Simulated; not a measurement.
This script for the DFT code, driven from Python starts 2 runs on AgI, space group P4/nmm. What input does the engine get in each?

`soc.py`:
```python
# -*- coding: utf-8 -*-
"""Levels of AgI without and with spin-orbit coupling."""

import warnings

import dft as az

XC = "pbesol"
KMESH = (6, 6, 4)

warnings.simplefilter("ignore", az.DeckWarning)

cell = (
    az.Lattice.of((4.58, 0.0, 0.0), (0.0, 4.58, 0.0), (0.0, 0.0, 6.0))
    .atom("Ag", (0.0, 0.0, 0.0))
    .atom("Ag", (0.5, 0.5, 0.0))
    .atom("I", (0.5, 0.0, 0.3))
    .atom("I", (0.0, 0.5, 0.7))
)

job = (
    cell.calculation()
    .occupations(az.OccupationsMethod.FIXED)
    .functional(XC)
    .kpoints(*KMESH)
    .band_table()
)
for label, variant in (("scalar-relativistic", job), ("spin-orbit", job.spin(soc=True))):
    data = variant.run().report
    zero = data["band_edges_ev"][0] if data.get("band_edges_ev") else data["fermi_energy_ev"]
    near = [round(e - zero, 3) for e in data["eigenvalues_ev"][0] if abs(e - zero) < 3]
    print(label)
    print("  band edges (eV):", [round(e, 3) for e in data.get("band_edges_ev") or []] or "none reported")
    print("  levels at k =", data["kpoints_frac"][0], "within 3 eV of the zero:", near)
```

Run 1:
```yaml
crystal:
  lattice:
    - [4.58, 0.0, 0.0]
    - [0.0, 4.58, 0.0]
    - [0.0, 0.0, 6.0]
  atoms:
    - { symbol: Ag, position: [0.0, 0.0, 0.0] }
    - { symbol: Ag, position: [0.5, 0.5, 0.0] }
    - { symbol: I, position: [0.5, 0.0, 0.3] }
    - { symbol: I, position: [0.0, 0.5, 0.7] }
kpoints:
  mp_grid:
    grid: [6, 6, 4]
hamiltonian:
  xc: pbesol
scf:
  occupations:
    method: fixed
output:
  eigenvalues: true
```

Run 2, against run 1:
```diff
+magnetization:
+  noncollinear: true
+  spin_orbit: true
```

`python soc.py` gives:
```text
scalar-relativistic
  band edges (eV): [7.677, 8.854]
  levels at k = [0.0, 0.0, 0.0] within 3 eV of the zero: [-2.886, -2.655, -2.646, -2.233, -1.888, -1.888, -0.771, -0.0, 0.0, 1.177]
spin-orbit
  band edges (eV): [7.956, 8.862]
  levels at k = [0.0, 0.0, 0.0] within 3 eV of the zero: [-2.887, -2.887, -2.838, -2.838, -2.491, -2.491, -2.37, -2.37, -1.956, -1.956, -1.238, -1.238, -0.352, -0.352, 0.0, 0.0, 0.906, 0.906]
```

The structure is a deposited one; some such entries were measured under pressure or heat, so a shift against it needn't be the functional's error alone. Gaps and levels are Kohn-Sham values on a finite set of k-points. With spin-orbit coupling each level holds one electron and, with inversion or at time-reversal points, comes in pairs; a window in energy can cut a split set. Finished in 63 s on 1 thread of Arm Neoverse V1, on a shared host, peak memory 0.92 GiB.
